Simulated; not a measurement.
# Cu3Pd: the effect of functional

The system is Cu3Pd.

```
Pd Cu
1.0
     3.76237    0.00000    0.00000
     0.00000    3.76237    0.00000
     0.00000    0.00000    3.76237
Pd Cu
1 3
Cartesian
  0.0000 0.0000 0.0000
  1.8812 1.8812 0.0000
  1.8812 0.0000 1.8812
  0.0000 1.8812 1.8812
```

The cell isn't the ideal one: volume scaled by 1.06.

Alike in all runs:

```yaml
Program: an electronic-structure code
Task: single point
Potentials_or_basis: built-in PAW
k_mesh: 7 × 7 × 7
Occupations: fermi-dirac, width 0.05 eV
Spin: no spin polarisation
```

```tsv
functional	cutoff	pressure (GPa)
LDA	420 eV (not typed: the program's choice for these potentials)	?
PBEsol	420 eV (not typed: the program's choice for these potentials)	-12.3
r2SCAN	500 eV (not typed: the program's choice for these potentials)	-10.0
```

Task: What does the run with functional LDA give?

Result: Pressure -17.6 GPa.

Caveats: the PAW data sets come from PBE, with cores solved anew for the run's functional, which leaves a small shift of forces and pressure.

Wall times with 4 atoms in the input: LDA single point, 2.8 s; PBEsol single point, 3.4 s; r2SCAN single point, 5.6 s. They ran on one thread of Intel Xeon at 2.3 GHz. The times give a sense of scale, and aren't a controlled comparison. The hosts were shared, so the times are rough. The program was a development build.
